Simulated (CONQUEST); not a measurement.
# Si (Fd-3m) in CONQUEST: reference runs

Reference runs on Si: the cell as given and a disturbed copy.

All numbers are computed with CONQUEST 1.3; they aren't measurements. Logs are shortened: lines on timing, memory, paths and dates and some standing lists are left out, and cuts for length are marked.

**1. The crystal as given**

It takes space group Fd-3m (No. 227, cubic). The conventional cell has a = 5.444 Å, b = 5.444 Å, c = 5.444 Å, α = 90.00°, β = 90.00°, γ = 90.00°. Si (site symmetry -43m) is surrounded by 4 Si at 2.36 Å.

**2. Single point, PBE**

Conquest_input reads:

```
IO.Title Si
IO.Coordinates coords.dat
IO.FractionalAtomicCoords T
IO.Iprint 2
IO.Iprint_init 1
General.NumberOfSpecies 1
General.PseudopotentialType hamann
AtomMove.TypeOfRun static
AtomMove.FullStress T
Grid.GridCutoff 120
DM.SolutionMethod diagon
Diag.MPMesh T
Diag.GammaCentred T
Diag.MPMeshX 7
Diag.MPMeshY 7
Diag.MPMeshZ 5
Diag.kT 0.00183747
minE.SCTolerance 1e-6
SC.MaxIters 100
IO.AtomChargeOutput T
IO.DumpChargeDensity T
IO.DumpTotPot T
%block ChemicalSpeciesLabel
1 28.090 Si
%endblock
```

coords.dat reads:

```
    7.2740828284     0.0000000000     0.0000000000
    0.0000000000     7.2740828284     0.0000000000
    0.0000000000     0.0000000000    10.2871065889
4
  0.0000000000   0.0000000000   0.5000000000 1 T T T
  0.5000000000   0.5000000000   0.0000000000 1 T T T
  0.0000000000   0.5000000000   0.2500000000 1 T T T
  0.5000000000   0.0000000000   0.7500000000 1 T T T
```

Potentials or basis: PseudoDojo NC PBE, DZP, grid cutoff 120 Ha.

On the command line:

```console
$ Conquest
```

Output:

```text
Simulation cell dimensions:     7.2741 a0 x     7.2741 a0 x    10.2871 a0

      Atomic coordinates (a0)
         Atom         X         Y         Z  Species
            1    0.0000    0.0000    5.1436        1
            2    3.6370    3.6370    0.0000        1
            3    0.0000    3.6370    2.5718        1
            4    3.6370    0.0000    7.7153        1

         Monkhorst-Pack mesh:   7 x   7 x   5 gamma-centred
        This calculation includes non-local pseudopotentials,
         with a maximum core radius of      7.12043063

    Job title: Si
    Job to be run: static calculation

[... 5 lines left out ...]
      Using Fermi-Dirac smearing

    Integration grid size:     36 x   36 x   60

    Integration grid spacing:  0.202 a0 x 0.202 a0 x 0.171 a0

    Number of species:  1
    --------------------------------------------------------
    |   #  mass (au)  Charge (e)  SF Rad (a0)  NSF  Label  |
    --------------------------------------------------------
    |   1     28.090       4.000        7.476   13  Si     |
    --------------------------------------------------------
          SCF tolerance:                 0.00000100
          SCF iterations:               100

    The functional used will be GGA PBE96

           radial cut-off to be used is taken to be max PAO cut-off radius for this species:    7.120431

           greatest ang. mom. for making density from PAOs:  2
    Minimum blocs/proc is     1215. Maximum blocs/proc is     1215
    set_atom_dens: In set_atomic_density, electrons :      16.000000000000
 matrix_size & matrix_size_padH =           52          52

    Screened ion int: energy:     -10.922840079373 Ha

    new_SC_potl: Starting.  Tolerance:  0.10000E-05

    PulayMixSC: Starting Pulay mixing, A_up =  0.500 A_dn =  0.500
    PulayMixSC: Spin non-polarised calculation.
          Harris-Foulkes Energy            :       -16.915913305393367 Ha
          GroundState Energy (E-(1/2)TS)   :       -16.915913538396619 Ha
          Free Energy (E-TS)               :       -16.915913771399872 Ha
          DFT Total Energy                 :       -16.905654415162637 Ha
          Total number of electrons        :        16.000000000000384
    PulayMixSC: Pulay iteration     1 residual:              0.59411E-02
          Harris-Foulkes Energy            :       -16.908897658923948 Ha
          GroundState Energy (E-(1/2)TS)   :       -16.908898646952746 Ha
          Free Energy (E-TS)               :       -16.908899634981545 Ha
          DFT Total Energy                 :       -16.907427630718534 Ha
          Total number of electrons        :        16.000026673188664
    PulayMixSC: Pulay iteration     2 residual:              0.26731E-02
          Harris-Foulkes Energy            :       -16.907710066163272 Ha
          GroundState Energy (E-(1/2)TS)   :       -16.907712381619948 Ha
          Free Energy (E-TS)               :       -16.907714697076624 Ha
          DFT Total Energy                 :       -16.907686815461247 Ha
          Total number of electrons        :        16.000051024648382
    PulayMixSC: Pulay iteration     3 residual:              0.21612E-03
          Harris-Foulkes Energy            :       -16.907691701246275 Ha
          GroundState Energy (E-(1/2)TS)   :       -16.907693799587996 Ha
          Free Energy (E-TS)               :       -16.907695897929713 Ha
          DFT Total Energy                 :       -16.907691659724264 Ha
          Total number of electrons        :        16.000053175632758
    PulayMixSC: Pulay iteration     4 residual:              0.76724E-05
          Harris-Foulkes Energy            :       -16.907691751324830 Ha
          GroundState Energy (E-(1/2)TS)   :       -16.907693836557520 Ha
          Free Energy (E-TS)               :       -16.907695921790214 Ha
          DFT Total Energy                 :       -16.907691747868959 Ha
          Total number of electrons        :        16.000053054981180
    PulayMixSC: Pulay iteration     5 residual:              0.16564E-05
          Harris-Foulkes Energy            :       -16.907691813995328 Ha
          GroundState Energy (E-(1/2)TS)   :       -16.907693901251307 Ha
          Free Energy (E-TS)               :       -16.907695988507289 Ha
          DFT Total Energy                 :       -16.907691813977348 Ha
          Total number of electrons        :        16.000053188292757
    PulayMixSC: Pulay iteration     6 residual:              0.38427E-07
    PulayMixSC: Reached SCF tolerance of  0.38427E-07 after      6 iterations
      | Number of electrons      =        16.000053
      |* band energy as 2Tr[K.H] =        -6.021855137046436 Ha
      |  screened ion-ion energy =       -10.922840079372904 Ha
      |  Ha correction           =        -0.240623412575448 Ha
      |  XC correction           =         0.277626431645780 Ha
      | GS Energy as E-(1/2)TS   =       -16.907693901251307 Ha
      | Free Energy as E-TS      =       -16.907695988507289 Ha
      |* Harris-Foulkes energy   =       -16.907691813995328 Ha
      |* DFT total energy        =       -16.907691813977348 Ha
      |  estimated accuracy      =        -0.000000000017980 Ha

    force: Forces on atoms (Ha/a0)
    force:  Atom   X              Y              Z
    force:     1   0.0000000000  -0.0000000000   0.0000000000
    force:     2   0.0000000000   0.0000000000   0.0000000000
    force:     3  -0.0000000000   0.0000000000   0.0000000000
    force:     4   0.0000000000   0.0000000000  -0.0000000000

    force: Maximum force :        0.00000000(Ha/a0) on atom         4 in z direction
    force: Force Residual:        0.00000000 Ha/a0
    force: Total stress:         -2.14691457     0.00000000    -0.00000000 GPa
                             0.00000000    -2.14691457    -0.00000000
                            -0.00000000    -0.00000000    -2.04983154
    force: Average pressure:      2.11455356 GPa

    force: Finished force
    get_E_and_F: Change in energy during last step of electronic optimisation: -0.62670E-07

    BIBLIOGRAPHY: Please consider citing the following references in the conquest.bib file

    CONQUEST:         Bowler2002pt, Miyazaki2004, Nakata2020
    Basis:            Bowler2019
    DM:               Bowler:2006xr
    Pseudopotentials: Hamann2013, Bowler2019
    XC functional:    Perdew1996
```

Wall time 28 s (1 thread of Intel Xeon 6975P-C (Granite Rapids), shared host); peak memory 0.52 GiB.

What came out:

- Free energy: -460.0818 eV
- Pressure: 2.1 GPa
- Band gap on the k mesh: 0.54 eV

Caveat: the box holds several primitive cells, so bands are folded and the points are those of the box's own zone; an odd mesh through Γ misses points on the zone boundary, where band edges often lie; the basis of atomic orbitals isn't converged, which shifts pressures, moduli and gaps; the run breaks the cell's symmetry a little.

**3. Single point, PBE (atoms moved at random, drawn with an rms of 0.05 Å)**

Edit Conquest_input of step 2 so:

```diff
@@ -20,4 +20,2 @@
 IO.AtomChargeOutput T
-IO.DumpChargeDensity T
-IO.DumpTotPot T
 %block ChemicalSpeciesLabel
```

coords.dat reads:

```
    7.2740828284     0.0000000000     0.0000000000
    0.0000000000     7.2740828284     0.0000000000
    0.0000000000     0.0000000000    10.2871065889
4
  0.0025050000   0.0099740000   0.4993330000 1 T T T
  0.5025050000   0.5099740000   0.9993330000 1 T T T
  0.4917545000   0.9959815000   0.7478915000 1 T T T
  0.9917545000   0.4959815000   0.2478915000 1 T T T
```

Potentials or basis: PseudoDojo NC PBE, DZP, grid cutoff 120 Ha.

On the command line:

```console
$ Conquest
```

Run time: 22 s. Hardware: 1 thread of Intel Xeon 6975P-C (Granite Rapids), shared host; peak memory 0.53 GiB.

Results (log left out):

- Free energy: -460.0198 eV
- Pressure: 2.3 GPa
- Largest force: 0.899 eV/Å
- Band gap on the k mesh: 0.15 eV

Forces on the atoms (eV/Å):
```
Si  -0.559 -0.698 -0.082
Si  -0.559 -0.698 -0.082
Si   0.560  0.699  0.083
Si   0.560  0.699  0.083
```

Levels at points of the mesh, in eV from the valence-band top:
```tsv
k point	band 6	band 7	band 8	band 9	band 10	band 11
(0.00, 0.00, 0.00)	-0.66	-0.34	0.00	0.31	0.34	2.01
```

Caveat: the box holds several primitive cells, so bands are folded and the points are those of the box's own zone; an odd mesh through Γ misses points on the zone boundary, where band edges often lie; the basis of atomic orbitals isn't converged, which shifts pressures, moduli and gaps.

**4. Against experiment**

Step 2. The gap isn't set beside the measured one, since this odd mesh misses points on the zone boundary.
